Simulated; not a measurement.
MnRh:

```
Rh Mn
1.0
     3.04400    0.00000    0.00000
     0.00000    3.04400    0.00000
     0.00000    0.00000    3.04400
Rh Mn
1 1
Cartesian
  1.5220 1.5220 1.5220
  0.0000 0.0000 0.0000
```

Base run:

| Item | Value |
| --- | --- |
| Program | unnamed code |
| Functional | PBE |
| Potentials or basis | built-in PAW |
| Cutoff | 420 eV (not typed: the program's choice for these potentials) |
| k mesh | 7 × 7 × 7 |
| Occupations | fermi-dirac, width 0.05 eV |
| Spin | collinear spin, ferromagnetic start |
| Starting moments | [0.3, 2.0] μB |
| Fixed moment | 2.3 μB |

Its results: pressure -9.3 GPa; site moments Rh -0.26; Mn +2.55 μB.

Problem. The run is repeated on the same cell with these changes: fixed moment from 2.3 μB to 9.2 μB; moments at the start from [0.3, 2.0] to [1.2, 8.0]. What comes out?

Solution. Pressure 98.8 GPa; site moments Rh +2.84; Mn +4.87 μB.

Caveats: the total moment is fixed, so each spin has its own Fermi level; the thresholds are loose for stress; the starting moments weren't kept (some runs); the pressure on the cell as given is tens of GPa (some runs).

Time and hardware: two timed runs behind this (PBE single point; inputs of 2 atoms) took 1.6 s of wall time each, on 2 threads of Arm Neoverse V1. Launch command: `dft run input.yaml --threads 2 --pin off --max-ram 5632MiB --backend cpu --events-out ev --progress --plain --runs-dir out`. The hosts were shared with other jobs. The program was a development build.
